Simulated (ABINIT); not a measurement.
Crystal: AlRh.

```
Rh Al
1.0
     2.97732    0.00000    0.00000
     0.00000    2.97732    0.00000
     0.00000    0.00000    2.97732
Rh Al
1 1
Direct
  0.50000 0.50000 0.50000
  0.00000 0.00000 0.00000
```

The cell comes from a database or a generator and needn't be the stable form of this composition.

| Quantity | Value |
| --- | --- |
| Program | ABINIT 10.8.3 (patched build) |
| Task | single point |
| Functional | PBE |
| Potentials or basis | JTH PAW PBE v2.0 |
| Cutoff | 435 eV |
| k mesh | 9 × 9 × 9 |
| Occupations | fermi-dirac, width 0.05 eV |
| Spin | no spin polarisation |

On this cell: pressure 4.7 GPa; largest force zero by symmetry; band gap on the k mesh none (metal or under the smearing width).

The same run follows on a disturbed copy (atoms moved at random, drawn with an rms of 0.05 Å):

```xyz
2
Lattice="2.9773 0.0000 0.0000 0.0000 2.9773 0.0000 0.0000 0.0000 2.9773" Properties=species:S:1:pos:R:3 pbc="T T T"
Rh    1.5615    1.5565    1.5215
Al   -0.0215    0.0190    0.0046
```

Question: What does the disturbed cell give?

Answer: The energy (extrapolated to zero smearing) moves by +20.3 meV/atom; pressure 5.6 GPa; largest force 0.740 eV/Å; band gap on the k mesh none (metal or under the smearing width).

Forces in eV/Å, atoms in the order of the input:
```
Rh  -0.631 -0.334 -0.198
Al   0.631  0.334  0.198
```

Stress tensor (GPa, compression positive):
```
5.36 0.78 0.41
0.78 5.64 0.20
0.41 0.20 5.72
```

Cost: of two timed runs behind this (PBE single point; inputs of 2 atoms), the shorter took 12 s of wall time and the longer 92 s, on one thread of Arm Neoverse V1. Launch command: `abinit run.abi > log 2>&1`. The hosts were shared, so the times are rough.
